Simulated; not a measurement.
# FeAgO2 (R-3m): a series of runs

One crystal, FeAgO2, is run at these levels: revPBE+D3(BJ), revPBE+D4, BLYP+D3(BJ); tasks: relaxation of cell and atoms.

All numbers are computed with an electronic-structure code; they aren't measurements. Logs are shortened: lines on timing, memory, paths and dates and some standing lists are left out, and cuts for length are marked.

## 1. Starting point

It takes space group R-3m (No. 166, trigonal). Conventional cell: a = 3.039 Å, b = 3.039 Å, c = 18.590 Å, α = 90.00°, β = 90.00°, γ = 120.00°. Ag (site symmetry -3m) is surrounded by 2 O at 2.07 Å. Around Fe (site symmetry -3m) lie 6 O at 2.04 Å. Around O (site symmetry 3m) lie 3 Fe at 2.04 Å and 1 Ag at 2.07 Å.

## 2. Relaxation of cell and atoms, revPBE+D3(BJ), collinear spin, ferromagnetic start

input.yaml reads:

```yaml
crystal:
  lattice:
    - [1.51955, 0.8773126015, 6.1966666667]
    - [-1.51955, 0.8773126015, 6.1966666667]
    - [0.0, -1.7546252031, 6.1966666667]
  atoms:
    - { symbol: Ag, position: [0.0, 0.0, 0.0] }
    - { symbol: Fe, position: [0.5, 0.5, 0.5], spin: 3.0 }
    - { symbol: O, position: [0.8888, 0.8888, 0.8888] }
    - { symbol: O, position: [0.1112, 0.1112, 0.1112] }
hamiltonian:
  xc: revpbe
  pseudopotentials: { kind: paw }
  dispersion: d3bj
magnetization:
  spin_polarized: true
kpoints:
  mp_grid: { grid: [10, 10, 10] }
scf:
  occupations: { method: fermi_dirac, width: 0.05 }
output:
  forces: true
  stress: true
  write_density: true
  write_potential: true
  elf: true
  volumetric_format: npy
relax:
  f_tol: 0.01
  max_steps: 40
  cell: { stress_tol: 0.05 }
```

Potentials or basis: built-in PAW.

Started as:

```console
> dft run input.yaml --threads 2 --pin off --max-ram 5632MiB --backend cpu --events-out ev --progress --plain --runs-dir out
```

What it wrote:

```text
Warning: RAYON_NUM_THREADS=2 ignored (pool sized by the plan → 2); use --threads N
basis.fft_grid_basis auto: the FFT boxes are laid along the combinations [[1, -1, 0], [0, 1, 0], [0, -1, 1]] of the cell's own vectors, 3.039, 6.440 and 3.039 Å long. The dense box has 24×45×24 points. Along the cell's own vectors, as sized, it would have 45×45×45, 3.52 times as many. Of the 12 symmetry operations that the crystal satisfies within crystal.symmetry.tolerance (time reversal apart; of a slab, those that keep its plane) the dense box along the cell's own vectors carries 12, and the one as laid loses 8 of those. basis.fft_grid_basis: typed keeps the cell's own vectors: state it where this run's energies or levels are differenced outside the engine with another run's, or held beside a run that keeps those vectors. Those combinations have planes normal to reciprocal vector 3, as the cell's own vectors have. Each planar average written beside output.write_density, output.write_potential has a row for each plane of the box: 24. The volumetric files lie along those combinations, not along the cell's own vectors: a cube or XSF file states them, and fields.json those of NumPy files.
Engine: dft, x86_64-unknown-linux-gnu
Pseudopotentials: kind: paw
Pseudopotential: Ag, paw, valence charge 19, recommended cutoff 420 eV (normal), Ag.paw
Pseudopotential: Fe, paw, valence charge 16, recommended cutoff 420 eV (normal), Fe.paw
Pseudopotential: O, paw, valence charge 6, recommended cutoff 420 eV (normal), O.paw
Functional definition: revPBE
  parameter kappa = 1.245
  parameter beta = 0.06672455060314922
  exchange = pbe_x(kappa = kappa, mu = beta*pi^2/3)
  correlation = pbe_c(beta = beta)
Crystal: 4 atoms, lattice volume = 49.565 Å³
Basis set: ecut = 420 eV, 951 PW (Γ), FFT grids on a1−a2, a2, −a2+a3, exchange–correlation on 48×90×48 points (8 copies of the dense FFT grid, shifted against one another)
Bands: 30, of which v1, the nominal top of the filled ones, is band 24 counted from 1 (23 counted from 0)
Symmetry: 12 space group operations
Space group: R-3m (ITA 166), of the structure as read, at distance tolerance 3.7e-5 Å
Magnetic group: BNS 166.97 (UNI 1327), of the structure as read, at distance tolerance 3.7e-5 Å
k-points: 116 of 1000
Non-local potential: Ag, projectors of the file, l = 0: 3, l = 1: 2, l = 2: 2, l = 3: 1
Non-local potential: Fe, projectors of the file, l = 0: 3, l = 1: 2, l = 2: 3, l = 3: 1
Non-local potential: O, projectors of the file, l = 0: 2, l = 1: 2, l = 2: 1
PAW form: soft (Blöchl's): semilocal exchange-correlation on the pseudo side does not see the compensation charge
PAW frozen core: Ag, regenerated for the run's functional, and the local potential with it (the file was generated under x = pbe(κ = 0.804, μ = 0.2195149727645171), c = pbe(β = 0.06672455060314922))
PAW frozen core: Fe, regenerated for the run's functional, and the local potential with it (the file was generated under x = pbe(κ = 0.804, μ = 0.2195149727645171), c = pbe(β = 0.06672455060314922))
PAW frozen core: O, regenerated for the run's functional, and the local potential with it (the file was generated under x = pbe(κ = 0.804, μ = 0.2195149727645171), c = pbe(β = 0.06672455060314922))
PAW one-centre angular grid: Ag, 590 points (default); XC on 64 Gauss nodes
PAW one-centre angular grid: Fe, 590 points (default); XC on 64 Gauss nodes
PAW one-centre angular grid: O, 110 points (default); XC on 64 Gauss nodes
Initial density: superposition of atomic densities (chi_scale 0.1, normalization cell, long waves kept (reshape's long-wave potential 0.59 eV rms))
Starting moments: Σ|m| = 3 μB on 1 of 4 sites
Initial wavefunctions: pseudopotential atomic-orbital guess
Functional: x = revpbe(κ = 1.245, μ = 0.2195149727645171), c = pbe(β = 0.06672455060314922)
SCF iter   1: F=—  HF=-13217.651636 eV  |F-HF|=—  |Δ(HF+E_count)|=         —  Δρ=5.60e-2 (↑5.60e-2 ↓4.17e-2)  dr2=3.88e0  dr2_m=2.67e-1  M=3.143 μB ∫|m|=3.157 μB  β_m=0.30  ethr=3.10e-3  ⟨swp⟩=5.6  Hψ=24285  notcnv=0
Mixer restart at iter 1: flushing history
preconditioner: auto → Kerker (q_TF=auto, 2.704 Å⁻¹)  [metal: Δε(μ)=0.002 eV  Ē_g=10.771 eV  σ=0.050 eV  W_gap=0.01  n_scr=16 (ndim 8)  ℏωp=29.4 eV  f_vac=0.000  D(μ)=4.79/eV (n_scr^D=56)]
spin=Collinear: Kerker preconditioning applied to the charge; magnetization (m = ρ↑ − ρ↓) channel mixes plain (no charge-response kernel on spin).
SCF iter   2: F=—  HF=-13217.434429 eV  |F-HF|=—  |Δ(HF+E_count)|=   2.17e-1  Δρ=3.01e-2 (↑3.01e-2 ↓2.79e-2)  dr2=1.23e0  dr2_m=2.00e-1  M=3.282 μB ∫|m|=3.286 μB  β_m=0.44  ethr=3.10e-3  ⟨swp⟩=2.4  Hψ=11515  notcnv=0  defer=148
SCF iter   3: F=—  HF=-13217.413832 eV  |F-HF|=—  |Δ(HF+E_count)|=   2.06e-2  Δρ=1.90e-2 (↑1.90e-2 ↓1.65e-2)  dr2=3.62e-1  dr2_m=1.09e-1  M=3.478 μB ∫|m|=3.481 μB  β_m=0.68  ethr=2.61e-3  ⟨swp⟩=2.0  Hψ=8513  notcnv=0  defer=146
SCF iter   4: F=—  HF=-13217.442975 eV  |F-HF|=—  |Δ(HF+E_count)|=   2.91e-2  Δρ=1.44e-2 (↑6.38e-3 ↓1.44e-2)  dr2=1.76e-1  dr2_m=3.00e-2  M=3.836 μB ∫|m|=3.840 μB  β_m=0.69  ethr=7.70e-4  ⟨swp⟩=2.5  Hψ=13436  notcnv=0  defer=159
SCF iter   5: F=—  HF=-13217.535808 eV  |F-HF|=—  |Δ(HF+E_count)|=         —  Δρ=3.53e-2 (↑3.15e-2 ↓3.53e-2)  dr2=1.80e-1  dr2_m=4.47e-1  M=4.707 μB ∫|m|=4.709 μB  β_m=0.69  ethr=3.74e-4  ⟨swp⟩=2.3  Hψ=9915  notcnv=0  defer=159
Mixer restart at iter 5: flushing history
[... 76 lines left out ...]
SCF iter   4: F=—  HF=-13217.531755 eV  |F-HF|=—  |Δ(HF+E_count)|=   1.26e-9  Δρ=6.19e-7 (↑6.19e-7 ↓3.28e-7)  dr2=7.27e-11  dr2_m=8.84e-11  M=4.830 μB ∫|m|=4.835 μB  β_m=0.63  ethr=1.00e-12  ⟨swp⟩=2.0  Hψ=10632  notcnv=0
SCF iter   5: F=—  HF=-13217.531755 eV  |F-HF|=—  |Δ(HF+E_count)|=  3.27e-11  Δρ=3.34e-7 (↑1.49e-7 ↓3.34e-7)  dr2=7.07e-11  dr2_m=1.15e-11  M=4.830 μB ∫|m|=4.835 μB  β_m=0.63  ethr=1.00e-12  ⟨swp⟩=2.2  Hψ=11327  notcnv=0
SCF iter   6: F=—  HF=-13217.531755 eV  |F-HF|=—  |Δ(HF+E_count)|=  3.27e-11  Δρ=1.62e-7 (↑1.12e-7 ↓1.62e-7)  dr2=3.81e-12  dr2_m=7.01e-12  M=4.830 μB ∫|m|=4.835 μB  β_m=0.76  ethr=1.00e-12  ⟨swp⟩=1.3  Hψ=7291  notcnv=0
SCF iter   7: F=-13217.531755 eV  HF=-13217.531755 eV  |F-HF|=3.64e-12  |Δ(HF+E_count)|=  2.36e-11  Δρ=8.28e-8 (↑4.05e-8 ↓8.28e-8)  dr2=6.36e-12  dr2_m=1.33e-12  M=4.830 μB ∫|m|=4.835 μB  ethr=1.00e-12  ⟨swp⟩=4.0  Hψ=28359  notcnv=0
SCF 6 converged in 7 iterations: F = -13217.531755 eV  dr2 = 6.36e-12
relax step   6: F+E_penalty+E_count = -13217.53175470 eV  Δ(F+E_penalty+E_count) = -3.860e-5 eV  max|allowed force component| = 1.234e-3 eV/Å  Δτ_max = 0.0000 Å  P = -0.003 GPa  Ω = 49.847 Å³  stress off target by 6.88e-3 GPa  SCF on the basis re-selected at this cell (its energy is not comparable with the rows above)  (7 SCF iters)
basis re-selected at this cell: Δ(F+E_penalty+E_count) = -3.860e-5 eV, ΔP = -0.000 GPa vs the last step (what re-selecting the basis moved, of the pressure what is left beyond the Pulay correction that the steps carried, after the strain that the cell walked since its last selection, with what the two solves' SCF thresholds leave and, on support functions, any second-order correction that the steps lacked; it is no measure of the basis error at this ecutwfc). This SCF's stress stands 6.88e-3 GPa from its target on what of the cell is left free (relax.cell.stress_tol is 5.00e-2 GPa) and its largest allowed force component is 1.23e-3 eV/Å (relax.f_tol is 1.00e-2 eV/Å): within both
SCF converged after 7 iterations
Magnetization: 4.8304 μB (25.9152 up, 21.0848 down)
Absolute magnetization: 4.8351 μB (∫|ρ↑−ρ↓|, with the PAW one-centre terms)
Spin contamination: 0.0160 ħ² per cell (⟨S²⟩ above its minimum at these occupations)
Per-site moments (μB) at R_I (Å): [(0.048679248952935905, 0.8606554683260048), (3.738980250016539, 0.8422429462058005), (0.31479638842057, 0.8422429462058005), (0.31479638842056995, 0.8422429462058009)]
Free energy (F): -13217.531755 eV
Harris-Foulkes:  -13217.531755 eV  (|F-HF|=3.64e-12)
Internal energy: -13217.514708 eV  (E = F + TS)
E sigma→0 (E₀):  -13217.523232 eV
Entropy (-TS):   -0.017046 eV (-4.262 meV/atom)
Fermi energy:    11.977072 eV
--- Per-component energies (eV) ---
  E_band       = -633.835896
  E_kinetic    = 1212.064711
  E_local      = -5803.654176  (includes V_loc(G=0)·N_el)
  E_nonlocal   = 402.103576
  E_hartree    = 2452.481619
  E_xc         = -446.408378
  E_vxc        = -568.736814  (∫ρ·V_xc dr)
  E_paw        = -5596.958692  (= ΣΔE_a)
  E_vpaw       = -780.581933  (= ΣTr[D̂ρ^β])
  E_aug_tail   = 0.005615  (compensation charges beyond the density's cutoff)
  E_ewald      = -5435.189954
  E_disp       = -1.814306  (pairwise vdW)
  E_core_change = -0.144723  (= ΣΔE_core)
  E_smearing   = -0.017046  (= −TS)
  E_closure    = -0.000000  (closes the sum)
  Σ components = -13217.531755   (vs F -13217.531755, Δ=0.00e0)
--- Forces (eV/Å), atoms counted from 1 ---
  atom   1  Ag     0.00000000     0.00000000    -0.00000000
  atom   2  Fe     0.00000000     0.00000000     0.00000000
  atom   3  O      0.00000000     0.00000000    -0.00123398
  atom   4  O     -0.00000000    -0.00000000     0.00123398
  max |Σ_I F_I| component: 5.78e-19 eV/Å
--- Stress (GPa, compression-positive) ---
       -0.006875       0.000000      -0.000000
        0.000000      -0.006875      -0.000000
       -0.000000      -0.000000       0.004483
  P = ⅓ Tr σ = -0.0031 GPa (-0.031 kbar)
--- Band table (eV; the first three rows and the last of 232) ---
  k-point 0 ↑: bands = ["-79.5053", "-79.0126", "-44.9666", "-44.9307", "-44.9307", "-43.0456", "-42.9402", "-42.9402", "-7.7026", "-6.4074", "4.1357", "5.7269", "5.7269", "6.6660", "7.7819", "7.7819", "7.9691", "7.9691", "8.4767", "8.4965", "8.6529", "8.6529", "9.5361", "9.5361", "12.1091", "12.1091", "12.9889", "17.5686", "18.8359", "22.7712"]
[... 3 lines left out ...]
--- Relaxed structure (4 steps of the walk, 4 accepted, 2 SCFs on fresh bases) ---
  F+E_penalty+E_count = -13217.53175470 eV   max|allowed force component| = 1.234e-3 eV/Å   (the final SCF, on the basis selected at the relaxed cell)
  cell:  # Å, volume = 49.8474 Å³
    - [1.5129142536879057, 0.8734814516106257, 6.286707793535675]
    - [-1.5129142536879057, 0.8734814516106257, 6.286707793535675]
    - [2.3307580947090715e-18, -1.7469629032719782, 6.286707793528627]
  atoms:
    - { symbol: Ag, position: [4.957352590728764e-20, 4.9573525907287435e-20, 4.9573525905874873e-20] }
    - { symbol: Fe, position: [0.5, 0.5, 0.5] }
    - { symbol: O, position: [0.8893730726534748, 0.8893730726534748, 0.8893730726534749] }
    - { symbol: O, position: [0.1106269273465251, 0.1106269273465251, 0.11062692734652511] }
```

Wall time 21 s (2 threads of AMD EPYC 9R45 (Zen 5), shared host); peak memory 0.62 GiB.

What came out:

```yaml
Free_energy: -13217.5318 eV
Relaxed_volume: 12.46 Å³/atom
Relaxed_cell: a = 6.525 Å, b = 6.525 Å, c = 6.525 Å, α = 26.81°, β = 26.81°, γ = 26.81°
Space_group_after_relaxing_to_0.05_Å: R-3m (No. 166)
Energy_gained_by_relaxing: 2.6 meV/atom
Ionic_steps: 6
Pressure_after_relaxing: 0.0 GPa
Band_gap_on_the_k_mesh: none (metal or under the smearing width)
Net_moment: 4.83 μB per cell
Absolute_moment: 4.84 μB per cell
Site_moments: Ag +0.05; Fe +3.74; O +0.31 μB
```

The path:
```
step  energy change (eV)  largest force (eV/Å)  volume (Å³)
   1              0.0000                0.0908        49.57
   2             -0.0092                0.0221        49.63
   3             -0.0094                0.0013        49.84
   4             -0.0104                0.0016        49.84
   5             -0.0104                0.0012        49.85
   6             -0.0105                0.0012        49.85
```

Final structure:
```
Ag Fe O
1.0
     1.51291    0.87348    6.28671
    -1.51291    0.87348    6.28671
     0.00000   -1.74696    6.28671
Ag Fe O
1 1 2
Direct
  0.00000 0.00000 0.00000
  0.50000 0.50000 0.50000
  0.88937 0.88937 0.88937
  0.11063 0.11063 0.11063
```

Caveat: the plane-wave basis is chosen anew once the cell has moved, so the energies of steps on either side of that aren't comparable; the pressure holds a Pulay correction of +0.5 GPa for the finite cutoff; a cell with one magnetic atom can't hold antiferromagnetic order, which such compounds often take; semilocal functionals often make such compounds metallic where correlation or magnetic order opens a gap, which also shifts bond lengths; pairwise dispersion overbinds metals, which lowers pressure and volume; the PAW data sets come from PBE, with cores solved anew for the run's functional, which leaves a small shift of forces and pressure. With open d or f shells a metallic result of revPBE can be an artefact of self-interaction; +U or a hybrid may open a gap.

## 3. Relaxation of cell and atoms, revPBE+D4, collinear spin, ferromagnetic start

Changes to input.yaml since step 2:

```diff
@@ -13,3 +13,3 @@
   pseudopotentials: { kind: paw }
-  dispersion: d3bj
+  dispersion: d4
 magnetization:
@@ -23,6 +23,2 @@
   stress: true
-  write_density: true
-  write_potential: true
-  elf: true
-  volumetric_format: npy
 relax:
```

Potentials or basis: built-in PAW.

Started as:

```console
> dft run input.yaml --threads 2 --pin off --max-ram 5632MiB --backend cpu --events-out ev --progress --plain --runs-dir out
```

It took 25 s on 2 threads of AMD EPYC 9R45 (Zen 5), shared host; peak memory 0.61 GiB.

The run converged. Its results:

- Free energy: -13218.1107 eV
- Relaxed volume: 12.28 Å³/atom
- Relaxed cell: a = 6.510 Å, b = 6.510 Å, c = 6.510 Å, α = 26.70°, β = 26.70°, γ = 26.70°
- Space group after relaxing (to 0.05 Å): R-3m (No. 166)
- Energy gained by relaxing: 3.0 meV/atom
- Ionic steps: 8
- Pressure after relaxing: 0.0 GPa
- Net moment: 4.77 μB per cell
- Absolute moment: 4.78 μB per cell
- Site moments: Ag +0.05; Fe +3.70; O +0.30 μB

The path:
```
step  energy change (eV)  largest force (eV/Å)  volume (Å³)
   1              0.0000                0.0965        49.57
   2             -0.0128                0.0611        49.10
   3             -0.0132                0.0215        49.09
   4             -0.0131                0.0001        49.15
   5             -0.0131                0.0005        49.12
   6             -0.0121                0.0007        49.12
   7             -0.0121                0.0013        49.11
   8             -0.0121                0.0013        49.11
```

Final structure:
```xyz
4
Lattice="1.5031 0.8678 6.2745 -1.5031 0.8678 6.2745 0.0000 -1.7357 6.2745" Properties=species:S:1:pos:R:3 pbc="T T T"
Ag    0.0000    0.0000    0.0000
Fe    0.0000    0.0000    9.4117
O     0.0000    0.0000   16.7454
O     0.0000    0.0000    2.0780
```

Caveat: the plane-wave basis is chosen anew once the cell has moved, so the energies of steps on either side of that aren't comparable; the pressure holds a Pulay correction of +0.5 GPa for the finite cutoff; a cell with one magnetic atom can't hold antiferromagnetic order, which such compounds often take; the PAW data sets come from PBE, with cores solved anew for the run's functional, which leaves a small shift of forces and pressure.

## 4. Relaxation of cell and atoms, BLYP+D3(BJ), collinear spin, ferromagnetic start

Changes to input.yaml since step 3:

```diff
@@ -11,5 +11,5 @@
 hamiltonian:
-  xc: revpbe
+  xc: blyp
   pseudopotentials: { kind: paw }
-  dispersion: d4
+  dispersion: d3bj
 magnetization:
@@ -23,2 +23,6 @@
   stress: true
+  write_density: true
+  write_potential: true
+  elf: true
+  volumetric_format: npy
 relax:
```

Started as:

```console
> dft run input.yaml --threads 2 --pin off --max-ram 5632MiB --backend cpu --events-out ev --progress --plain --runs-dir out
```

It took 56 s on 2 threads of AMD EPYC 9R45 (Zen 5), shared host; peak memory 0.64 GiB.

Results (log left out):

| Property | Result |
| --- | --- |
| Free energy | -13233.6365 eV |
| Relaxed volume | 11.24 Å³/atom |
| Relaxed cell | a = 6.540 Å, b = 6.540 Å, c = 6.540 Å, α = 25.30°, β = 25.30°, γ = 25.30° |
| Space group after relaxing (to 0.05 Å) | R-3m (No. 166) |
| Energy gained by relaxing | 120.6 meV/atom |
| Ionic steps | 13 |
| Pressure after relaxing | 0.0 GPa |
| Band gap on the k mesh | none (metal or under the smearing width) |
| Net moment | 1.01 μB per cell |
| Absolute moment | 1.09 μB per cell |
| Site moments | Ag -0.01; Fe +0.92; O +0.02 μB |

Step by step:
```csv
step,energy change (eV),largest force (eV/Å),volume (Å³)
1,0.0000,0.0784,49.57
2,-0.0104,0.0938,49.64
3,-0.0115,0.0296,49.80
4,-0.0118,0.0272,49.75
5,-0.0159,0.1446,49.30
6,-0.4058,0.8486,46.90
7,-0.4867,0.0326,45.57
8,-0.4924,0.0236,45.10
9,-0.4927,0.0019,45.06
10,-0.4927,0.0012,45.06
11,-0.4823,0.0004,45.06
12,-0.4830,0.0000,44.96
13,-0.4825,0.0000,44.96
```

Final structure:
```
Ag Fe O
1.0
     1.43222    0.82689    6.32738
    -1.43222    0.82689    6.32738
     0.00000   -1.65379    6.32738
Ag Fe O
1 1 2
Cartesian
  0.0000 0.0000 0.0000
  0.0000 0.0000 9.4911
  0.0000 0.0000 16.8171
  0.0000 0.0000 2.1650
```

Levels at points of the mesh, in eV from the Fermi level:
Spin up:
| k point | band 21 | band 22 | band 23 | band 24 | band 25 | band 26 | band 27 | band 28 |
| --- | --- | --- | --- | --- | --- | --- | --- | --- |
| (0.00, 0.00, 0.00) | -2.71 | -1.81 | -1.81 | -1.76 | 0.83 | 1.98 | 1.98 | 5.83 |
| (0.00, 0.00, -0.50) | -1.80 | -1.58 | -1.30 | -0.99 | 1.41 | 1.84 | 2.22 | 6.07 |
| (0.00, -0.50, -0.50) | -2.64 | -1.35 | -1.30 | -0.85 | 1.56 | 1.94 | 2.19 | 6.50 |
| (-0.50, -0.50, -0.50) | -2.28 | -1.82 | -1.82 | -0.83 | 1.44 | 1.89 | 1.89 | 4.54 |
Spin down:
| k point | band 20 | band 21 | band 22 | band 23 | band 24 | band 25 | band 26 | band 27 |
| --- | --- | --- | --- | --- | --- | --- | --- | --- |
| (0.00, 0.00, 0.00) | -2.68 | -2.68 | -1.02 | -0.80 | -0.80 | 1.21 | 2.46 | 2.46 |
| (0.00, 0.00, -0.50) | -2.97 | -1.57 | -0.87 | -0.09 | 0.16 | 1.90 | 2.29 | 2.30 |
| (0.00, -0.50, -0.50) | -2.97 | -2.26 | -0.54 | -0.09 | 0.18 | 2.06 | 2.17 | 2.38 |
| (-0.50, -0.50, -0.50) | -2.26 | -2.26 | -0.80 | -0.80 | 0.23 | 1.45 | 2.38 | 2.38 |

Caveat: the plane-wave basis is chosen anew once the cell has moved, so the energies of steps on either side of that aren't comparable; the pressure holds a Pulay correction of +0.7 GPa for the finite cutoff; a cell with one magnetic atom can't hold antiferromagnetic order, which such compounds often take; semilocal functionals often make such compounds metallic where correlation or magnetic order opens a gap, which also shifts bond lengths; pairwise dispersion overbinds metals, which lowers pressure and volume; the PAW data sets come from PBE, with cores solved anew for the run's functional, which leaves a small shift of forces and pressure. With open d or f shells a metallic result of BLYP can be an artefact of self-interaction; +U or a hybrid may open a gap.

## 5. The runs side by side

```tsv
level	gap on the mesh (eV)	pressure (GPa)	moment (μB)	relaxed volume (Å³/atom)
revPBE+D3(BJ)	none	0.0	4.83	12.46
revPBE+D4	-	0.0	4.77	12.28
BLYP+D3(BJ)	none	0.0	1.01	11.24
```

Alike in all rows: task relaxation of cell and atoms; potentials or basis built-in PAW; spin collinear, ferromagnetic start; cell relaxed; k mesh 10 × 10 × 10; cutoff (eV) 420; smearing fermi-dirac 0.05 eV.

Caveats: the plane-wave basis is chosen anew once the cell has moved, so the energies of steps on either side of that aren't comparable; a cell with one magnetic atom can't hold antiferromagnetic order, which such compounds often take; the PAW data sets come from PBE, with cores solved anew for the run's functional, which leaves a small shift of forces and pressure; semilocal functionals often make such compounds metallic where correlation or magnetic order opens a gap, which also shifts bond lengths (some runs); pairwise dispersion overbinds metals, which lowers pressure and volume (some runs).

Total energies depend on the potentials used, so only differences within one code and one set of settings carry meaning.
